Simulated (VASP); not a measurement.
# TiNi (Pm-3m) in VASP: further runs, part 3 of 3

VASP 6.6.1.

## (5) Single point, PBE+U, collinear spin, random start

File INCAR:

```
SYSTEM = TiNi
ALGO = Normal
EDIFF = 1E-6
ENCUT = 520
GGA = PE
ISIF = 2
ISMEAR = -1
ISPIN = 2
LASPH = .True.
LCHARG = .False.
LDAU = .True.
LDAUJ = 0 0
LDAUL = 2 2
LDAUPRINT = 1
LDAUTYPE = 2
LDAUU = 4 6
LMAXMIX = 4
LORBIT = 11
LREAL = .False.
LWAVE = .False.
MAGMOM = 0.65 0
NBANDS = 22
NELM = 100
PREC = Accurate
SIGMA = 0.05
```

File KPOINTS:

```
k-points
0
Gamma
  7 7 7
  0 0 0
```

File POSCAR:

```
TiNi
1.0
    2.9880661300      0.0000000000      0.0000000000
    0.0000000000      2.9880661300      0.0000000000
    0.0000000000      0.0000000000      2.9880661300
Ni Ti
1 1
Direct
    0.0000000000      0.0000000000      0.0000000000
    0.5000000000      0.5000000000      0.5000000000
```

Potentials or basis: VASP PAW PBE potentials, release 64 (Ni, Ti_sv).

Command:

```bash
> cat potpaw_PBE.64/Ni/POTCAR potpaw_PBE.64/Ti_sv/POTCAR > POTCAR
> mpirun -np 1 vasp_std > vasp.out
```

OUTCAR:

```text
SYSTEM = TiNi
   EDIFF = 1E-6
   ENCUT = 520
   GGA = PE
   ISIF = 2
   ISMEAR = -1
   ISPIN = 2
   LASPH = .True.
   LORBIT = 11
   LREAL = .False.
   NELM = 100
   PREC = Accurate

 ion  position               nearest neighbor table
   1  0.000  0.000  0.000-   2 2.59   2 2.59   2 2.59   2 2.59   2 2.59   2 2.59   2 2.59   2 2.59

   2  0.500  0.500  0.500-   1 2.59   1 2.59   1 2.59   1 2.59   1 2.59   1 2.59   1 2.59   1 2.59

  LATTYP: Found a simple cubic cell.
 ALAT       =     2.9880661300

  Lattice vectors:

 A1 = (   2.9880661300,   0.0000000000,   0.0000000000)
 A2 = (   0.0000000000,   2.9880661300,   0.0000000000)
 A3 = (   0.0000000000,   0.0000000000,   2.9880661300)

Analysis of symmetry for initial positions (statically):
=====================================================================
 Subroutine PRICEL returns:
 Original cell was already a primitive cell.

 Routine SETGRP: Setting up the symmetry group for a
 simple cubic supercell.

 Subroutine GETGRP returns: Found 48 space group operations
 (whereof 48 operations were pure point group operations)
 out of a pool of 48 trial point group operations.

The static configuration has the point symmetry O_h .

Analysis of symmetry for dynamics (positions and initial velocities):
=====================================================================
 Subroutine PRICEL returns:
 Original cell was already a primitive cell.

 Routine SETGRP: Setting up the symmetry group for a
 simple cubic supercell.

 Subroutine GETGRP returns: Found 48 space group operations
 (whereof 48 operations were pure point group operations)
 out of a pool of 48 trial point group operations.

The dynamic configuration has the point symmetry O_h .

Analysis of structural, dynamic, and magnetic symmetry:
=====================================================================
 Subroutine PRICEL returns:
 Original cell was already a primitive cell.

 Routine SETGRP: Setting up the symmetry group for a
 simple cubic supercell.

 Subroutine GETGRP returns: Found 48 space group operations
 (whereof 48 operations were pure point group operations)
 out of a pool of 48 trial point group operations.

The overall configuration has the point symmetry O_h .

 Subroutine INISYM returns: Found 48 space group operations
 (whereof 48 operations are pure point group operations),
 and found     1 'primitive' translations

----------------------------------------------------------------------------------------

                                     Primitive cell

  volume of cell :      26.6791

  direct lattice vectors                    reciprocal lattice vectors
     2.988066130  0.000000000  0.000000000     0.334664615  0.000000000  0.000000000
     0.000000000  2.988066130  0.000000000     0.000000000  0.334664615  0.000000000
     0.000000000  0.000000000  2.988066130     0.000000000  0.000000000  0.334664615

  length of vectors
     2.988066130  2.988066130  2.988066130     0.334664615  0.334664615  0.334664615
[... 156 lines left out ...]

  0.2077 -0.0000  0.0000 -0.0000  0.0000
 -0.0000  0.2077  0.0000 -0.0000 -0.0000
  0.0000  0.0000  0.1379 -0.0000 -0.0000
 -0.0000 -0.0000 -0.0000  0.2077  0.0000
  0.0000 -0.0000 -0.0000  0.0000  0.1379

spin component  2

  0.1843 -0.0000  0.0000 -0.0000  0.0000
 -0.0000  0.1843  0.0000 -0.0000 -0.0000
  0.0000  0.0000  0.0693 -0.0000 -0.0000
 -0.0000 -0.0000 -0.0000  0.1843  0.0000
  0.0000 -0.0000 -0.0000  0.0000  0.0693

 occupancies and eigenvectors

  o =  0.0693  v =  0.0000  0.0000  0.0000  0.0000  0.0000  0.0000 -0.0000 -0.9976  0.0000 -0.0696      0.0000  0.0000  0.0000  0.0000  0.0000  0.0000  0.0000  0.0000  0.0000  0.0000
  o =  0.0693  v =  0.0000  0.0000  0.0000  0.0000  0.0000 -0.0000  0.0000 -0.0696 -0.0000  0.9976      0.0000  0.0000  0.0000  0.0000  0.0000  0.0000  0.0000  0.0000  0.0000  0.0000
  o =  0.1379  v =  0.0000 -0.0000 -1.0000 -0.0000 -0.0011  0.0000  0.0000  0.0000  0.0000  0.0000      0.0000  0.0000  0.0000  0.0000  0.0000  0.0000  0.0000  0.0000  0.0000  0.0000
  o =  0.1379  v = -0.0000  0.0000 -0.0011 -0.0000  1.0000  0.0000  0.0000  0.0000  0.0000  0.0000      0.0000  0.0000  0.0000  0.0000  0.0000  0.0000  0.0000  0.0000  0.0000  0.0000
  o =  0.1843  v =  0.0000  0.0000  0.0000  0.0000  0.0000  0.0139 -0.0098 -0.0000  0.9999  0.0000      0.0000  0.0000  0.0000  0.0000  0.0000  0.0000  0.0000  0.0000  0.0000  0.0000
  o =  0.1843  v =  0.0000  0.0000  0.0000  0.0000  0.0000 -0.9997 -0.0187 -0.0000  0.0138 -0.0000      0.0000  0.0000  0.0000  0.0000  0.0000  0.0000  0.0000  0.0000  0.0000  0.0000
  o =  0.1843  v =  0.0000  0.0000  0.0000  0.0000  0.0000  0.0186 -0.9998  0.0000 -0.0101  0.0000      0.0000  0.0000  0.0000  0.0000  0.0000  0.0000  0.0000  0.0000  0.0000  0.0000
  o =  0.2077  v =  1.0000  0.0021  0.0000  0.0018  0.0000  0.0000  0.0000  0.0000  0.0000  0.0000      0.0000  0.0000  0.0000  0.0000  0.0000  0.0000  0.0000  0.0000  0.0000  0.0000
  o =  0.2077  v = -0.0017 -0.0311 -0.0000  0.9995  0.0000  0.0000  0.0000  0.0000  0.0000  0.0000      0.0000  0.0000  0.0000  0.0000  0.0000  0.0000  0.0000  0.0000  0.0000  0.0000
  o =  0.2077  v = -0.0021  0.9995 -0.0000  0.0310 -0.0000  0.0000  0.0000  0.0000  0.0000  0.0000      0.0000  0.0000  0.0000  0.0000  0.0000  0.0000  0.0000  0.0000  0.0000  0.0000

 number of electron      21.9999986 magnetization       0.2384074

 Free energy of the ion-electron system (eV)
  ---------------------------------------------------
  ext. energy  EPLUGINS =         0.00000000
  ---------------------------------------------------
  free energy    TOTEN  =        -7.17962703 eV

  energy without entropy =       -7.16337345  energy(sigma->0) =       -7.17150024

 E-fermi :  10.0572     XC(G=0): -12.5088

 val. band max:       10.0027465174   @ k =   0.2857   0.2857   0.2857
 cond. band min:      10.0773398648   @ k =   0.2857   0.2857   0.1429
 fundamental gap:      0.0745933474
 Fermi energy:        10.0572302415

 spin component 1

 k-point     1 :       0.0000    0.0000    0.0000
  band No.  band energies     occupation
      1     -49.2543      1.00000
      2     -25.2739      1.00000
      3     -25.2739      1.00000
      4     -25.2739      1.00000
      5       1.8250      1.00000
      6       5.7800      1.00000
[... 489 lines left out ...]
     21      20.7495      0.00000
     22      23.8758      0.00000
 Fermi energy:        10.0572302415

 spin component 2

 k-point     1 :       0.0000    0.0000    0.0000
  band No.  band energies     occupation
      1     -49.0472      1.00000
      2     -25.0661      1.00000
      3     -25.0661      1.00000
      4     -25.0661      1.00000
      5       1.9089      1.00000
      6       5.9186      1.00000
[... 489 lines left out ...]
     21      20.8759      0.00000
     22      24.0438      0.00000

------------------------ aborting loop because EDIFF is reached ----------------------------------------

  FORCE on cell =-STRESS in cart. coord.  units (eV):
  Direction    XX          YY          ZZ          XY          YZ          ZX
  --------------------------------------------------------------------------------------
  -------------------------------------------------------------------------------------
  Total        1.6682619      1.6682619      1.6682619      0.0000000      0.0000000     -0.0000000
  in kB      100.1853481    100.1853481    100.1853481      0.0000000      0.0000000     -0.0000000
  external PRESSURE =     100.1853481 kB  Pullay stress =       0.0000000 kB

 VOLUME and BASIS-vectors are now :
 -----------------------------------------------------------------------------
  energy-cutoff  :      520.00
  volume of cell :       26.68
      direct lattice vectors                 reciprocal lattice vectors
     2.988066130  0.000000000  0.000000000     0.334664615  0.000000000  0.000000000
     0.000000000  2.988066130  0.000000000     0.000000000  0.334664615  0.000000000
     0.000000000  0.000000000  2.988066130     0.000000000  0.000000000  0.334664615

 POSITION                                       TOTAL-FORCE (eV/Angst)
 -----------------------------------------------------------------------------------
      0.00000      0.00000      0.00000         0.000000      0.000000      0.000000
      1.49403      1.49403      1.49403         0.000000      0.000000      0.000000
 -----------------------------------------------------------------------------------
    total drift:                                0.000000      0.000000     -0.000000

  FREE ENERGIE OF THE ION-ELECTRON SYSTEM (eV)
  ---------------------------------------------------
  free  energy   TOTEN  =        -7.1796270289 eV

  energy  without entropy=       -7.1633734535  energy(sigma->0) =       -7.17150024

 total charge

# of ion       s       p       d       tot
------------------------------------------
    1        0.565   0.496   8.560   9.621
    2        2.269   6.205   1.576  10.050
--------------------------------------------------
tot          2.834   6.701  10.136  19.671

 magnetization (x)

# of ion       s       p       d       tot
------------------------------------------
    1       -0.003   0.003  -0.020  -0.020
    2        0.002   0.005   0.210   0.217
--------------------------------------------------
tot         -0.001   0.007   0.190   0.197
```

OSZICAR:

```text
N       E                     dE             d eps       ncg     rms          rms(c)
DAV:   1     0.191334715783E+03    0.19133E+03   -0.10366E+04  1808   0.129E+03
DAV:   2     0.716438077873E+01   -0.18417E+03   -0.17581E+03  1790   0.324E+02
[... 29 lines left out ...]
DAV:  32    -0.717965006401E+01   -0.10750E-03   -0.70534E-04  2550   0.111E-01    0.376E-02
DAV:  33    -0.717965618142E+01   -0.61174E-05   -0.34574E-05  2000   0.285E-02    0.397E-02
DAV:  34    -0.717962844806E+01    0.27733E-04   -0.13398E-05  1876   0.252E-02    0.469E-02
DAV:  35    -0.717963139404E+01   -0.29460E-05   -0.63221E-06  1538   0.124E-02    0.449E-02
DAV:  36    -0.717962743417E+01    0.39599E-05   -0.32817E-05  1988   0.221E-02    0.486E-02
DAV:  37    -0.717962702888E+01    0.40529E-06   -0.66414E-07  1174   0.613E-03
   1 F= -.71796270E+01 E0= -.71715002E+01  d E =-.162536E-01  mag=     0.2385
```

Wall time 37 s (1 thread of Intel Xeon Platinum 8488C (Sapphire Rapids), shared host); peak memory 0.15 GiB.

Results:

```
Free energy                                           : -7.1796 eV
Pressure                                              : 10.0 GPa
Band gap on the k mesh                                : none (metal or under the smearing width)
Net moment                                            : 0.24 μB per cell
Site moments                                          : Ni -0.02; Ti +0.22 μB
Valence electrons inside the program's atomic spheres : Ni 9.62; Ti 10.05
```

Eigenvalues of the final occupation matrices:
| site | spin | trace | eigenvalues |
| --- | --- | --- | --- |
| site 1 d | 1 | 4.28 | 0.85 0.85 0.85 0.86 0.86 |
| site 1 d | 2 | 4.31 | 0.86 0.86 0.86 0.86 0.86 |
| site 2 d | 1 | 0.90 | 0.14 0.14 0.21 0.21 0.21 |
| site 2 d | 2 | 0.69 | 0.07 0.07 0.18 0.18 0.18 |

Caveat: the U is typed as a test and isn't derived for this compound.

## (6) The reference run

An earlier run on the cell as given: functional PBE; potentials or basis VASP PAW PBE potentials, release 64 (Ni, Ti_sv); cutoff 520 eV; k mesh 9 × 9 × 9; occupations fermi-dirac, width 0.05 eV; collinear spin, ferromagnetic start; starting moments [1.0, 1.0] μB.

* Pressure: 3.6 GPa
* Band gap on the k mesh: none (metal or under the smearing width)
* Net moment: 0.00 μB per cell
* Valence electrons inside the program's atomic spheres: Ni 9.38; Ti 10.27

## (7) The runs side by side

| level | spin | U | k mesh | gap on the mesh (eV) | pressure (GPa) | moment (μB) |
| --- | --- | --- | --- | --- | --- | --- |
| PBE+U | collinear, ferromagnetic start | Ni d U = 4 eV, Ti d U = 6 eV | 7 × 7 × 7 | none | 10.0 | 0.26 |
| PBE+U | collinear, antiferromagnetic start | Ni d U = 4 eV, Ti d U = 6 eV | 7 × 7 × 7 | none | 10.0 | 0.26 |
| PBE+U | collinear, ferrimagnetic start | Ni d U = 4 eV, Ti d U = 6 eV | 7 × 7 × 7 | none | 10.1 | 0.26 |
| PBE+U | collinear, random start | Ni d U = 4 eV, Ti d U = 6 eV | 7 × 7 × 7 | none | 10.0 | 0.24 |
| PBE | collinear, ferromagnetic start | - | 9 × 9 × 9 | none | 3.6 | 0.00 |

Alike in all rows: task single point; potentials or basis VASP PAW PBE potentials, release 64 (Ni, Ti_sv); cell as given; cutoff (eV) 520; smearing fermi-dirac 0.05 eV.

Every run on the cell as given and a fine mesh finds a metal. The pressure there spans 3.6 GPa (PBE) to 10.1 GPa (PBE+U); a positive pressure means that this level wants a larger cell, a negative one a smaller.

Caveats: the U is typed as a test and isn't derived for this compound (some runs).

Total energies depend on the potentials used, so only differences within one code and one set of settings carry meaning.
